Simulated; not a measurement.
# KYS₂: where the heat goes in a short trajectory

Method: DFT PBE, scalar-relativistic, plane waves, PAW. The runs took a 420 eV cutoff, a shifted (0.5, 0.5, 0.5 steps) 2×2×2 mesh and Fermi–Dirac smearing (0.1 eV). The mesh is coarse. No spin polarisation.

16 atoms start on the lattice sites below (V = 425.0 Å³, 1.04 times the source cell's; static pressure -0.98 GPa, largest force component 0.17 eV/Å) with velocities drawn for 1200 K; Langevin thermostat aiming at the same temperature, at which the real crystal may have melted, fixed cell, 44 steps of 1.5 fs.

```
K Y S
1.0
    -8.14905    0.00000    0.00000
    -4.07452   -7.05728    0.00000
    -4.07452   -2.35243    7.39066
K Y S
4 4 8
Direct
  0.50000 0.50000 0.00000
  0.00000 0.50000 0.00000
  0.50000 0.00000 0.00000
  0.00000 0.00000 0.00000
  0.00000 0.00000 0.50000
  0.50000 0.00000 0.50000
  0.00000 0.50000 0.50000
  0.50000 0.50000 0.50000
  0.26556 0.26556 0.70332
  0.76556 0.26556 0.70332
  0.26556 0.76556 0.70332
  0.76556 0.76556 0.70332
  0.73444 0.73444 0.29668
  0.23444 0.73444 0.29668
  0.73444 0.23444 0.29668
  0.23444 0.23444 0.29668
```

```
t (fs) T (K) kinetic energy (meV/atom) potential energy over the first frame (meV/atom) P with the kinetic part (GPa)
   0.0   1125                      145.4                                               0.0                          -0.40
   4.5   1084                      140.2                                               4.8                          -0.46
   9.0   1019                      131.7                                              16.8                          -0.42
  13.5    922                      119.2                                              35.0                          -0.26
  18.0    777                      100.5                                              57.6                          -0.05
  22.5    615                       79.5                                              82.4                           0.24
  27.0    480                       62.1                                             105.6                           0.56
  31.5    356                       46.0                                             122.7                           0.83
  36.0    297                       38.4                                             129.8                           0.96
  40.5    328                       42.4                                             128.0                           1.02
  45.0    434                       56.1                                             118.7                           1.05
  49.5    541                       70.0                                             105.8                           1.01
  54.0    718                       92.9                                              93.2                           1.00
  58.5    759                       98.1                                              83.0                           0.90
  63.0    810                      104.7                                              75.0                           0.77
```

T counts 3N degrees of freedom. Means over every step of the second half, not only the rows shown: T = 569 K, kinetic energy 73.6 meV/atom, potential energy 104.2 meV/atom, P = 0.95 GPa.

Task: Does the potential energy follow equipartition for harmonic vibrations?

Result: In a harmonic crystal each vibration holds as much potential as kinetic energy on average; T is counted on all 3N degrees of freedom here, and the thermostat also drives the centre of mass, which has no potential energy, so the share is (N − 1)/N of the kinetic energy, 69.0 meV/atom. The run has 104.2, a ratio of 1.51. All modes start in phase at zero potential energy, and slow ones that pass their first turning point in this window can alone give an excess; anharmonic motion or disorder setting in would add to it. So short a run gives a rough mean. T is still well under the temperature that the thermostat aims for.

Task: Split the rise of pressure into the kinetic part and the rest. Can a thermal Grüneisen parameter be estimated?

Result: The program counts the kinetic part as N k_B T/V = 0.30 GPa. The pressure lies 1.93 GPa over the static one in all, so the forces add 1.63 GPa. For a harmonic mode with ω ∝ V^(−γ) and an amplitude that scales with the cell, the forces add (2γ − 2/3)U/V, which needs no equipartition; when U equals the kinetic energy K, this and the kinetic part 2K/(3V) sum to the Mie–Grüneisen γE_th/V. With U = N × 104.2 meV, γ = 1/3 + V ΔP_forces/(2U) = 1.63, for harmonic vibrations a mean over the modes weighted by their potential energy, for uniform scaling of the cell (in a layered or otherwise anisotropic crystal this differs from γ under hydrostatic pressure). Most solids fall between 1 and 3, and tetrahedral, framework and layered ones often lower; anharmonic motion and pressure swings in a cell of 16 atoms make this value uncertain by tenths or more.

Cost: 1 run of about 7.1 core-minutes (earlier runs that led there not counted), on Arm Neoverse V2 (shared hosts).